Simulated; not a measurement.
**ZrPbO3: a ladder of calculations**

Cell of run 1: a computed structure from the Materials Project (it need not be an observed phase), atoms as given.

Space group Pm (No. 6); a = 4.2952, b = 8.4293, c = 8.4442 Å, β = 90.53°.

| site | Wyckoff | site symmetry | x | y | z |
| --- | --- | --- | --- | --- | --- |
| Zr1 | 2c | 1 | 0.5316 | 0.7467 | 0.7482 |
| Zr3 | 2c | 1 | 0.5503 | 0.7533 | 0.2461 |
| Pb5 | 1a | m | 0.0439 | 0.0000 | 0.9424 |
| Pb6 | 1b | m | 0.1328 | 0.5000 | 0.4863 |
| Pb7 | 1a | m | 0.1062 | 0.0000 | 0.4693 |
| Pb8 | 1b | m | 0.1264 | 0.5000 | 0.0177 |
| O9 | 2c | 1 | 0.0042 | 0.7728 | 0.7599 |
| O11 | 2c | 1 | 0.4855 | 0.7300 | 0.0029 |
| O12 | 1a | m | 0.4885 | 0.0000 | 0.7737 |
| O13 | 1b | m | 0.4598 | 0.5000 | 0.7450 |
| O14 | 2c | 1 | 0.4718 | 0.7473 | 0.5021 |
| O15 | 1a | m | 0.5055 | 0.0000 | 0.2719 |
| O17 | 1b | m | 0.4767 | 0.5000 | 0.2618 |
| O19 | 2c | 1 | 0.0186 | 0.7500 | 0.2567 |

One atom of each set is listed.

All runs are DFT with the program (plane waves and PAW, scalar-relativistic unless spin–orbit coupling is named, Γ-centred meshes, Fermi–Dirac smearing where given) in this cell.

Run 1: PBE, gradients read without the response of the cores, atoms as given; 420 eV, 5×3×3 k-points, smearing 0.02 eV.
Run 2: r2SCAN, gradients read without the response of the cores, atoms as given; 500 eV, 5×3×3 k-points, smearing 0.02 eV.
Run 3: PBE with spin–orbit coupling, gradients read without the response of the cores, atoms as given; 420 eV, 5×3×3 k-points, smearing 0.02 eV.

Problem. What does each run give, and what moves the gradients most?

Solution. 

```tsv
run	Pb5 V_zz (η)	Pb6 V_zz (η)	Pb7 V_zz (η)	Pb8 V_zz (η)	O15 V_zz (η)
1	-19.67 (0.71)	-12.18 (0.15)	-18.56 (0.68)	11.27 (0.59)	2.27 (0.06)
2	-21.1 (0.65)	-13.60 (0.10)	-19.71 (0.61)	11.99 (0.74)	2.37 (0.08)
3	-20.7 (0.70)	-12.80 (0.14)	-19.39 (0.67)	11.88 (0.61)	2.60 (0.08)
```

V_zz in 10²¹ V/m²; 5 of the 14 sets of like atoms are followed. Against run 1, the gradient tensors on these sites move by at most 1.76 in run 2 (Pb6), 1.04 in run 3 (Pb5). Taken one at a time, the functional (r2SCAN with its higher cutoff) moves the tensors on these sites by up to 1.76 (largest principal value of the change, on Pb6), spin–orbit coupling by 1.04 (Pb5).

In runs 1, 2, 3 the atoms aren't at the calculated equilibrium (largest force 0.27, 0.32, 0.27 eV/Å). The cell isn't the equilibrium one in run 2 (calculated pressure -6 GPa), and the entry's cell may itself be off.

Run times: 3 timed runs behind this (inputs of 20 atoms) took 44 s to 6 min of wall time each, on one thread of Intel Xeon 6975P-C (Granite Rapids). Launch command: `dft run input.yaml --threads 1 --pin off --max-ram 3072MiB --backend cpu --events-out ev --progress --plain --runs-dir out`. The hosts were shared with other jobs. The program was a development build.
